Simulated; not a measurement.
# SrGaSnH (P3m1): notebook

The runs below take SrGaSnH through relaxation of cell and atoms, with PBE, PBE+D3(BJ), PBE+D3(BJ)-ATM, PBE+D4.

All numbers are computed with an electronic-structure code; they aren't measurements. Logs are shortened: lines on timing, memory, paths and dates and some standing lists are left out, and cuts for length are marked.

### Step 1. Starting point

Symmetry: P3m1, No. 156, trigonal system. The conventional cell has a = 4.483 Å, b = 4.483 Å, c = 5.191 Å, α = 90.00°, β = 90.00°, γ = 120.00°. Around Sn (site symmetry 3m) lie 3 Ga at 2.70 Å. Sr (site symmetry 3m) has 3 H at 2.61 Å as nearest neighbours. Ga (site symmetry 3m) is surrounded by 1 H at 1.74 Å. H (site symmetry 3m) is surrounded by 1 Ga at 1.74 Å.

### Step 2. Relaxation of cell and atoms, PBE

input.yaml

```yaml
crystal:
  lattice:
    - [4.4829, 0.0, 0.0]
    - [-2.24145, 3.8823052826, 0.0]
    - [0.0, 0.0, 5.1912]
  atoms:
    - { symbol: Sn, position: [0.3333333333, 0.6666666667, 0.4521] }
    - { symbol: Sr, position: [0.0, 0.0, 0.0] }
    - { symbol: Ga, position: [0.6666666667, 0.3333333333, 0.6006] }
    - { symbol: H, position: [0.6666666667, 0.3333333333, 0.9366] }
hamiltonian:
  xc: pbe
  pseudopotentials: { kind: paw }
kpoints:
  mp_grid: { grid: [7, 7, 5] }
scf:
  occupations: { method: fermi_dirac, width: 0.05 }
output:
  forces: true
  stress: true
  eigenvalues: true
relax:
  f_tol: 0.01
  max_steps: 40
  cell: { stress_tol: 0.05 }
```

Potentials or basis: built-in PAW.

The run is started by

```sh
$ dft run input.yaml --threads 2 --pin off --max-ram 5632MiB --backend cpu --events-out ev --progress --plain --runs-dir out
```

The log of the run:

```text
Warning: RAYON_NUM_THREADS=2 ignored (pool sized by the plan → 2); use --threads N
Engine: dft, aarch64-unknown-linux-gnu
Pseudopotentials: kind: paw
Pseudopotential: Sn, paw, valence charge 14, recommended cutoff 420 eV (normal), Sn.paw
Pseudopotential: Sr, paw, valence charge 10, recommended cutoff 420 eV (normal), Sr.paw
Pseudopotential: Ga, paw, valence charge 13, recommended cutoff 420 eV (normal), Ga.paw
Pseudopotential: H, paw, valence charge 1, recommended cutoff 420 eV (normal), H.paw
Functional definition: PBE
  parameter kappa = 0.804
  parameter beta = 0.06672455060314922
  exchange = pbe_x(kappa = kappa, mu = beta*pi^2/3)
  correlation = pbe_c(beta = beta)
Crystal: 4 atoms, lattice volume = 90.348 Å³
Basis set: ecut = 420 eV, 1811 PW (Γ), exchange–correlation on 60×60×72 points (8 copies of the dense FFT grid, shifted against one another)
Bands: 23, of which v1, the nominal top of the filled ones, is band 19 counted from 1 (18 counted from 0)
Symmetry: 6 space group operations
Space group: P3m1 (ITA 156), of the structure as read, at distance tolerance 4.5e-5 Å
k-points: 32 of 245 (time reversal used)
Non-local potential: Sn, projectors of the file, l = 0: 2, l = 1: 2, l = 2: 2, l = 3: 2
Non-local potential: Sr, projectors of the file, l = 0: 3, l = 1: 2, l = 2: 2
Non-local potential: Ga, projectors of the file, l = 0: 2, l = 1: 2, l = 2: 3, l = 3: 1
Non-local potential: H, projectors of the file, l = 0: 2, l = 1: 1
PAW form: soft (Blöchl's): semilocal exchange-correlation on the pseudo side does not see the compensation charge
PAW one-centre angular grid: Sn, 590 points (default); XC on 64 Gauss nodes
PAW one-centre angular grid: Sr, 110 points (default); XC on 64 Gauss nodes
PAW one-centre angular grid: Ga, 590 points (default); XC on 64 Gauss nodes
PAW one-centre angular grid: H, 110 points (default); XC on 64 Gauss nodes
Initial density: superposition of atomic densities (neutral atoms: chi_scale 0, normalization atom), corrected by the library's trained network
Initial wavefunctions: pseudopotential atomic-orbital guess
Functional: x = pbe(κ = 0.804, μ = 0.2195149727645171), c = pbe(β = 0.06672455060314922)
SCF iter   1: F=—  HF=-13369.134512 eV  |F-HF|=—  |Δ(HF+E_count)|=         —  Δρ=1.99e-3  dr2=4.56e-3  ethr=1.77e-3  ⟨swp⟩=7.8  Hψ=4097  notcnv=0
preconditioner: auto → Resta (q_TF=auto, 2.362 Å⁻¹)  ε∞=3.0  [insulator: Δε(μ)=0.509 eV  Ē_g=16.601 eV  σ=0.050 eV  W_gap=0.99  n_scr=20 (ndim 8)  ℏωp=23.4 eV  f_vac=0.000  D(μ)=0.01/eV (n_scr^D=0)  ε∞_Penn≈3.0]
SCF iter   2: F=—  HF=-13369.134239 eV  |F-HF|=—  |Δ(HF+E_count)|=   2.73e-4  Δρ=1.26e-3  dr2=1.78e-3  ethr=1.20e-5  ⟨swp⟩=2.1  Hψ=1522  notcnv=0
[... 52 lines left out ...]
SCF iter   6: F=-13369.134473 eV  HF=-13369.134473 eV  |F-HF|=1.27e-11  |Δ(HF+E_count)|=  1.82e-11  Δρ=1.95e-7  dr2=1.83e-11  ethr=1.00e-12  ⟨swp⟩=5.7  Hψ=3073  notcnv=0
SCF 5 converged in 6 iterations: F = -13369.134473 eV  dr2 = 1.83e-11
relax step   5: F+E_penalty+E_count = -13369.13447278 eV  Δ(F+E_penalty+E_count) = +4.940e-5 eV  max|allowed force component| = 4.044e-3 eV/Å  Δτ_max = 0.0000 Å  P = +0.003 GPa  Ω = 90.172 Å³  stress off target by 7.62e-3 GPa  SCF on the basis re-selected at this cell (its energy is not comparable with the rows above)  (6 SCF iters)
basis re-selected at this cell: Δ(F+E_penalty+E_count) = +4.940e-5 eV, ΔP = -0.000 GPa vs the last step (what re-selecting the basis moved, of the pressure what is left beyond the Pulay correction that the steps carried, after the strain that the cell walked since its last selection, with what the two solves' SCF thresholds leave and, on support functions, any second-order correction that the steps lacked; it is no measure of the basis error at this ecutwfc). This SCF's stress stands 7.62e-3 GPa from its target on what of the cell is left free (relax.cell.stress_tol is 5.00e-2 GPa) and its largest allowed force component is 4.04e-3 eV/Å (relax.f_tol is 1.00e-2 eV/Å): within both
SCF converged after 6 iterations
Free energy (F): -13369.134473 eV
Harris-Foulkes:  -13369.134473 eV  (|F-HF|=1.27e-11)
Internal energy: -13369.134318 eV  (E = F + TS)
E sigma→0 (E₀):  -13369.134396 eV
Entropy (-TS):   -0.000154 eV (-0.039 meV/atom)
Fermi energy:    8.599298 eV
--- Per-component energies (eV) ---
  E_band       = -260.345124
  E_kinetic    = 561.278480
  E_local      = -3920.052847  (includes V_loc(G=0)·N_el)
  E_nonlocal   = 594.014464
  E_hartree    = 1820.244786
  E_xc         = -633.821240
  E_vxc        = -327.776956  (∫ρ·V_xc dr)
  E_paw        = -8820.577936  (= ΣΔE_a)
  E_vpaw       = -808.296577  (= ΣTr[D̂ρ^β])
  E_aug_tail   = -0.001289  (compensation charges beyond the density's cutoff)
  E_ewald      = -2970.218738
  E_smearing   = -0.000154  (= −TS)
  E_closure    = 0.000000  (closes the sum)
  Σ components = -13369.134473   (vs F -13369.134473, Δ=0.00e0)
--- Forces (eV/Å), atoms counted from 1 ---
  atom   1  Sn     0.00000000     0.00000000    -0.00168282
  atom   2  Sr     0.00000000    -0.00000000    -0.00089711
  atom   3  Ga    -0.00000000    -0.00000000     0.00404420
  atom   4  H     -0.00000000     0.00000000    -0.00146429
  max |Σ_I F_I| component: 1.93e-8 eV/Å
--- Stress (GPa, compression-positive) ---
        0.007618      -0.000000      -0.000000
        0.000000       0.007618      -0.000000
       -0.000000      -0.000000      -0.006646
  P = ⅓ Tr σ = 0.0029 GPa (0.029 kbar)
--- Band table (eV; the first three rows and the last of 32) ---
  k-point 0: bands = ["-27.4433", "-12.6155", "-12.6155", "-12.5402", "-12.5402", "-12.5268", "-9.5217", "-9.3989", "-9.3989", "-6.5959", "-6.5375", "-6.5375", "-6.5087", "-6.5087", "-1.3293", "3.5741", "6.5162", "7.8456", "7.8456", "9.1105", "11.3565", "11.3565", "11.7522"]
  k-point 1: bands = ["-27.4432", "-12.6154", "-12.6154", "-12.5406", "-12.5406", "-12.5263", "-9.5329", "-9.3981", "-9.3981", "-6.5944", "-6.5378", "-6.5378", "-6.5087", "-6.5087", "-1.1749", "3.0131", "7.0173", "8.0026", "8.0026", "9.2631", "10.6378", "10.6378", "11.6634"]
  k-point 2: bands = ["-27.4430", "-12.6152", "-12.6152", "-12.5412", "-12.5412", "-12.5254", "-9.5508", "-9.3968", "-9.3968", "-6.5922", "-6.5383", "-6.5383", "-6.5087", "-6.5087", "-0.8705", "2.2371", "7.8594", "8.3544", "8.3544", "9.0301", "9.9542", "9.9542", "11.1037"]
  k-point 31: bands = ["-27.4370", "-12.6146", "-12.6104", "-12.5445", "-12.5414", "-12.5191", "-9.5155", "-9.4992", "-9.4613", "-6.5759", "-6.5494", "-6.5310", "-6.5101", "-6.5027", "0.8751", "1.7608", "4.3308", "5.5546", "6.8862", "10.3381", "11.4452", "11.8850", "12.3294"]
--- Relaxed structure (4 steps of the walk, 3 accepted, 1 SCFs on fresh bases) ---
  F+E_penalty+E_count = -13369.13447278 eV   max|allowed force component| = 4.044e-3 eV/Å   (the final SCF, on the basis selected at the relaxed cell)
  cell:  # Å, volume = 90.1720 Å³
    - [4.4872701885690285, 3.234589324987248e-19, -1.1544592879861181e-33]
    - [-2.2436350942845142, 3.886089976945367, 2.6045837602501082e-33]
    - [-1.3368643190374608e-33, 2.7108637580481846e-33, 5.171022191328378]
  atoms:
    - { symbol: Sn, position: [0.3333333333333333, 0.6666666666666667, 0.451958374561925] }
    - { symbol: Sr, position: [-3.238150488543893e-17, -1.8503717076008884e-17, -0.0006837440792354121] }
    - { symbol: Ga, position: [0.6666666666666665, 0.3333333333333333, 0.6001637485614628] }
    - { symbol: H, position: [0.6666666666666665, 0.3333333333333333, 0.9378616209558478] }
```

Wall time 20 s (2 threads of Arm Neoverse V2, shared host); peak memory 0.39 GiB.

Results:

- Free energy: -13369.1345 eV
- Relaxed volume: 22.54 Å³/atom
- Relaxed cell: a = 4.487 Å, b = 4.487 Å, c = 5.171 Å, α = 90.00°, β = 90.00°, γ = 120.00°
- Space group after relaxing (to 0.05 Å): P3m1 (No. 156)
- Energy gained by relaxing: 0.1 meV/atom
- Ionic steps: 4
- Pressure after relaxing: 0.0 GPa
- Largest force after relaxing: 0.004 eV/Å
- Band gap on the k mesh: 0.52 eV, indirect (least direct gap 0.68 eV)

Forces on the atoms (eV/Å):
```
Sn   0.000  0.000 -0.002
Sr   0.000  0.000 -0.001
Ga   0.000  0.000  0.004
H    0.000  0.000 -0.001
```

Step by step:
```
step  energy change (eV)  largest force (eV/Å)  volume (Å³)
   1              0.0000                0.0140        90.35
   2             -0.0002                0.0056        90.27
   3             -0.0003                0.0040        90.17
   4             -0.0003                0.0040        90.17
```

Final structure:
```yaml
crystal:
  lattice:
    - [4.48727, 0.00000, 0.00000]
    - [-2.24364, 3.88609, 0.00000]
    - [0.00000, 0.00000, 5.17102]
  atoms:
    - { symbol: Sn, position: [0.33333, 0.66667, 0.45196] }
    - { symbol: Sr, position: [0.00000, 0.00000, 0.99932] }
    - { symbol: Ga, position: [0.66667, 0.33333, 0.60016] }
    - { symbol: H, position: [0.66667, 0.33333, 0.93786] }
```

Caveat: odd divisions of the mesh miss points on the zone boundary, where band edges often lie, so the gap on the mesh can be too wide; the plane-wave basis is chosen anew once the cell has moved, so the energies of steps on either side of that aren't comparable; spin-orbit coupling is left out, which moves the levels of the heavy elements. As with any semilocal functional, this PBE gap is likely too small.

(Part 1 of 2 ends here.)
